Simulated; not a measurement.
## MgSe, before and after

Recipe of this trial structure of MgSe: random cell by space group and Wyckoff sites (Pmmn, No. 59). Its size is a rough estimate.

start.xyz

```xyz
4
Lattice="3.8110 0.0000 0.0000 0.0000 4.1350 0.0000 0.0000 0.0000 6.6669" Properties=species:S:1:pos:R:3 pbc="T T T"
Mg    1.9055    2.0675    5.1941
Mg    0.0000    0.0000    1.4728
Se    0.0000    2.0675    2.0532
Se    1.9055    0.0000    4.6136
```

Method: DFT PBE, scalar-relativistic, plane waves, PAW. Cutoff 420 eV, Gaussian smearing, Γ-centred meshes. Cell and atoms relax first on a coarse mesh and then on a converged one. In between, the cell is made exact in the group found at 0.06 Å. The steps can't lower the symmetry of their start. No spin polarisation.

end.xyz

```xyz
4
Lattice="4.4567 0.0000 0.0000 0.0000 4.8227 0.0000 0.0000 0.0000 4.6061" Properties=species:S:1:pos:R:3 pbc="T T T"
Mg    2.2283    2.4114    4.4303
Mg    0.0000    0.0000    0.1758
Se    0.0000    2.4114    1.2280
Se    2.2283    0.0000    3.3781
```

The symmetry stays Pmmn (No. 59). The volume per atom shrinks by 5.8 %, from 26.3 to 24.8 Å³. The shortest distance goes from 2.15 Å (Mg–Se) to 2.63 Å (Mg–Se). The energy falls by about 1.1 eV/atom (the start's value is from the coarse mesh). The end is written in a standard setting, so origin, axes and order of atoms can differ from the start's.

```yaml
Volume_per_atom: 24.8 Å³
Density: 3.5 g/cm³
Formation_energy: −1.128 eV/atom
Gap_on_the_6×6×6_mesh_of_the_4-atom_cell: 1.99 eV
```

Formation energies are uncorrected and refer to the elements' standard structures at the same level.

The last run used Gaussian smearing of 0.02 eV. No dispersion correction is applied, so the spacing and binding between layers, chains or molecules are poorly described. The reference form of Se is held partly by dispersion forces, which this level lacks. Symmetry constrained the relaxation, so the result can be a saddle point. In all, the 3 runs took 75 s on 1 thread of AMD EPYC 9B14 (Zen 4) (shared host). Another cell of MgSe relaxed alike, in P6_3mc (a Materials Project cell), lies 133 meV/atom lower, so this cell isn't the stable form at this level.
